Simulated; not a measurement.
CaMgC$_{2}$O$_{6}$: reading a single point

```
Ca Mg C O
1.0
     2.43336    4.21471    0.00000
    -2.43336    4.21471    0.00000
     0.00000   -2.80981    5.40197
Ca Mg C O
1 1 2 6
Direct
  0.00000 0.00000 0.00000
  0.50000 0.50000 0.50000
  0.24350 0.24350 0.73050
  0.75650 0.75650 0.26950
  0.48140 0.97190 0.73200
  0.27870 0.48140 0.73200
  0.97190 0.27870 0.73200
  0.51860 0.02810 0.26800
  0.72130 0.51860 0.26800
  0.02810 0.72130 0.26800
```

Method: r2SCAN, no spin polarisation; PAW, plane waves to 500 eV, 6×6×6 Γ-centred mesh, gaussian occupations (width 0.0269 eV), atoms fixed.

(1) Which atom feels the largest force, and which way?

(2) Give the Bader charges.

(3) What is the band gap?

(4) Is the cell too large or too small?

Origin: a database entry at a rescaled volume. Caveats: forces this large suggest misplaced atoms in the database entry; atoms or cell far from equilibrium.

Answers

(1) The largest is on O6 (and as large on other atoms): 3.16 eV/Å, components (-1.22, 2.91, 0.02). It makes 180° with the line to a nearest neighbour, C3 at 1.25 Å, pointing away from it.

(2) Bader charges in e: Ca +1.69, Mg +1.79, C +2.52, O -1.42. In the mean C gives up most and O takes most.

(3) The gap is 6.01 eV, indirect (the least direct gap found is 6.47 eV). A semilocal functional usually gives too small a gap.

(4) The pressure is 5.7 GPa (compression positive), so with the atoms held at these fractions the cell would first expand; the forces are large, so a full relaxation may end otherwise. The principal stresses -4.5, 10.8, 10.8 GPa differ, so its shape would change too.

Timing: the run behind this (10 atoms in its input) took 2.7 min on one thread (processor not recorded). The program was a development build.
